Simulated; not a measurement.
KCSN: gradients before and after relaxing the atoms

Start: a COD entry, atoms as given.

```cif
data_KCSN
_symmetry_space_group_name_H-M 'Pbcm'
_symmetry_Int_Tables_number 57
_cell_length_a 6.6600
_cell_length_b 6.6350
_cell_length_c 7.5800
_cell_angle_alpha 90.000
_cell_angle_beta 90.000
_cell_angle_gamma 90.000
loop_
_atom_site_label
_atom_site_type_symbol
_atom_site_symmetry_multiplicity
_atom_site_Wyckoff_symbol
_atom_site_fract_x
_atom_site_fract_y
_atom_site_fract_z
K K 4 c 0.2120 0.7500 0.0000
C C 4 d 0.2050 0.2800 0.7500
S S 4 d 0.3850 0.0950 0.7500
N N 4 d 0.0800 0.4000 0.7500
```

One atom of each set is listed.

The numbers come from a DFT calculation (PBE, plane waves and PAW, scalar-relativistic, 420 eV cutoff, Γ-centred 4×4×4 k-points, Fermi–Dirac smearing 0.02 eV).

The largest force at the start is 5.4 eV/Å. Relaxing the ions at fixed cell moves them by 0.230 Å at most (atom 14, N) and 0.168 Å rms.

| site | moved (Å) | first shell before | first shell after | V_zz before (10²¹ V/m²) | η before |
| --- | --- | --- | --- | --- | --- |
| K | 0.090 | 4 N at 2.89–3.12 Å, 4 S at 3.19–3.44 Å; also 4 C at 3.37–3.65 Å, 2 K at 3.79 Å | 4 N at 2.96–3.01 Å, 4 S at 3.32–3.41 Å; also 2 K at 3.79 Å | 1.39 | 0.94 |
| C | 0.187 | 1 N at 1.15 Å, 1 S at 1.72 Å, angle 178° | 1 N at 1.19 Å, 1 S at 1.64 Å, angle 180° | -3.25 | 0.00 |
| S | 0.133 | 1 C at 1.72 Å | 1 C at 1.64 Å | 27.1 | 0.00 |
| N | 0.230 | 1 C at 1.15 Å | 1 C at 1.19 Å | -5.74 | 0.03 |

**Question.** How do the gradients change?

**Answer.** 

```tsv
site	V_zz after	η after	change of V_zz
K	-0.39	0.08	–
C	-3.23	0.00	+0.02
S	21.8	0.02	-5.34
N	-4.29	0.04	+1.45
```

The largest change of V_zz along a kept axis is on S, from 27.1 to 21.8. In per cent, |V_zz| changes by -1 on C, -20 on S, -25 on N (all sites that start above 0.5, bar those whose gradient vanishes or changes sign or whose main axis turns by over 40°). On K the largest principal value lies along another axis in the second run, so the two V_zz can't be compared directly. Forces this large mark an entry whose positions are poorly determined or wrongly transcribed.

Before: The database positions are far from the calculated equilibrium, so these values describe the entry as written and may be far from the real compound's.
After: The database positions were far from equilibrium, so the relaxed structure may not be the compound's real one.

Of two timed runs behind this (inputs of 16 atoms), the shorter needed 72 s of wall time and the longer 4.6 min, on one thread of Intel Xeon Platinum 8488C (Sapphire Rapids). Launch command: `dft run input.yaml --threads 1 --pin off --max-ram 2560MiB --backend cpu --events-out ev --progress --plain --runs-dir out`. The hosts were shared, and the program was a development build.
